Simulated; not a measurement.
WO3:

```
W O
1.0
     7.29800    0.00000    0.00000
    -3.64900    6.32025    0.00000
     0.00000    0.00000    3.89900
W O
3 9
Direct
  0.00000 0.50000 0.00000
  0.50000 0.50000 0.00000
  0.50000 0.00000 0.00000
  0.42400 0.21200 0.00000
  0.21200 0.78800 0.00000
  0.78800 0.57600 0.00000
  0.57600 0.78800 0.00000
  0.78800 0.21200 0.00000
  0.21200 0.42400 0.00000
  0.00000 0.50000 0.50000
  0.50000 0.50000 0.50000
  0.50000 0.00000 0.50000
```

| Property | Result |
| --- | --- |
| Program | unnamed code |
| Task | relaxation of cell and atoms |
| Functional | revPBE |
| Dispersion | D4 |
| Potentials or basis | built-in PAW |
| Cutoff | 420 eV (not typed: the program's choice for these potentials) |
| k mesh | 4 × 4 × 7 |
| Occupations | fermi-dirac, width 0.05 eV |
| Spin | no spin polarisation |

At the start: volume 14.99 Å³/atom.

Problem. How do energy, volume and symmetry change on relaxing?

Solution. It ends after 7 steps and the volume is 15.13 Å³/atom (+1.0 %); space group P6/mmm (No. 191, to 0.05 Å).

Step by step:
```csv
step,energy change (eV),largest force (eV/Å),volume (Å³)
1,0.0000,0.0821,179.84
2,-0.2600,0.0707,181.63
3,-0.2625,0.0034,181.41
4,-0.2622,0.0007,181.49
5,-0.2727,0.0008,181.49
6,-0.2725,0.0002,181.59
7,-0.2727,0.0001,181.59
```

Final structure:
```
W O
1.0
     7.41573    0.00000    0.00000
    -3.70787    6.42221    0.00000
     0.00000    0.00000    3.81279
W O
3 9
Direct
  0.00000 0.50000 0.00000
  0.50000 0.50000 0.00000
  0.50000 0.00000 0.00000
  0.42782 0.21391 0.00000
  0.21391 0.78609 0.00000
  0.78609 0.57218 0.00000
  0.57218 0.78609 0.00000
  0.78609 0.21391 0.00000
  0.21391 0.42782 0.00000
  0.00000 0.50000 0.50000
  0.50000 0.50000 0.50000
  0.50000 0.00000 0.50000
```

Caveat: the plane-wave basis is chosen anew once the cell has moved, so the energies of steps on either side of that aren't comparable; the pressure holds a Pulay correction of +0.5 GPa for the finite cutoff; the PAW data sets come from PBE, with cores solved anew for the run's functional, which leaves a small shift of forces and pressure.

Run time: the revPBE+D4 cell relaxation behind this (12 atoms in its input) took 1.8 min (wall time) on 4 threads of Intel Xeon at 2.5 GHz (Skylake/Cascade Lake), with a peak memory of 0.66 GiB. Launch command: `dft run input.yaml --threads 4 --pin off --max-ram 11264MiB --backend cpu --events-out ev --progress --plain --runs-dir out`. The host was shared, and the program was a development build.
